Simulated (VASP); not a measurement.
Here is a VASP 6.6.1 calculation.

File INCAR:

```
SYSTEM = BaO2
PREC     = Accurate       ! precision mode
ENCUT    = 600            ! plane-wave cutoff, eV
EDIFF    = 1E-6           ! SCF threshold, eV
ISMEAR   = 0              ! smearing method
SIGMA    = 0.02           ! smearing width, eV
LREAL    = .False.        ! projectors in reciprocal space
LASPH    = .True.         ! aspherical terms in the spheres
NELM     = 100            ! most SCF steps
ALGO     = Fast           ! electronic algorithm
ISIF     = 3              ! what is computed and relaxed
LWAVE    = .False.        ! write WAVECAR
LCHARG   = .False.        ! write CHGCAR
GGA      = PE             ! functional
IBRION   = 2              ! ionic algorithm
NSW      = 100            ! ionic steps
EDIFFG   = -0.01          ! ionic threshold
```

KPOINTS

```
regular mesh
0
Gamma
  10 10 10
  0 0 0
```

File POSCAR:

```
BaO2
1.0
   -1.9190074200      1.9190074200      3.4490995400
    1.9190074200     -1.9190074200      3.4490995400
    1.9190074200      1.9190074200     -3.4490995400
Ba O
1 2
Direct
    0.0000000000      0.0000000000      0.0000000000
    0.3916642400      0.3916642400      0.0000000000
    0.6083357900      0.6083357900      0.0000000000
```

Potentials or basis: VASP PAW PBE potentials, release 64 (Ba_sv, O).

Command:

```bash
$ cat potpaw_PBE.64/Ba_sv/POTCAR potpaw_PBE.64/O/POTCAR > POTCAR
$ mpirun -np 1 vasp_std > vasp.out
```

(1) Predict the band gap on the k mesh.

(2) Estimate the relaxed cell.

(3) Predict the space group after relaxing (to 0.05 Å).

(4) What does it give for the relaxed volume?

Results:

(1) 2.25 eV, direct.

(2) a = 4.430 Å, b = 4.430 Å, c = 4.430 Å, α = 128.29°, β = 128.29°, γ = 76.15°.

(3) I4/mmm (No. 139).

(4) 17.35 Å³/atom.

Caveat: spin-orbit coupling is left out, which moves the levels of the heavy elements.

The PBE cell relaxation behind this (3 atoms in its input) took 7.5 min (wall time) on one MPI rank of Intel Xeon Platinum 8488C (Sapphire Rapids). The host was shared, so the time is rough.
